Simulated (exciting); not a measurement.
The system is AlP.

```
P Al
1.0
     0.00000    2.72550    2.72550
     2.72550    0.00000    2.72550
     2.72550    2.72550    0.00000
P Al
1 1
Direct
  0.75000 0.75000 0.75000
  0.00000 0.00000 0.00000
```

Base run:

```yaml
Program: exciting sodium
Functional: PBE
Potentials_or_basis: all-electron LAPW+lo, shipped species files, valence relativity iora*
rgkmax: 7.5
k_mesh: 8 × 8 × 8
Occupations: gaussian, width 0.02 eV
Spin: no spin polarisation
```

Its results: band gap on the k mesh 1.58 eV, indirect (least direct gap 3.34 eV).

Problem. The run is repeated on the same cell with these changes: functional from PBE to LDA. What comes out?

Solution. Band gap on the k mesh 1.44 eV, indirect (least direct gap 3.14 eV).

A k mesh can miss the band edges.

Of two timed runs behind this (inputs of 2 atoms), the shorter took 48 s of wall time and the longer 61 s, on one thread of Intel Xeon Platinum 8488C (Sapphire Rapids). The hosts were shared with other jobs.
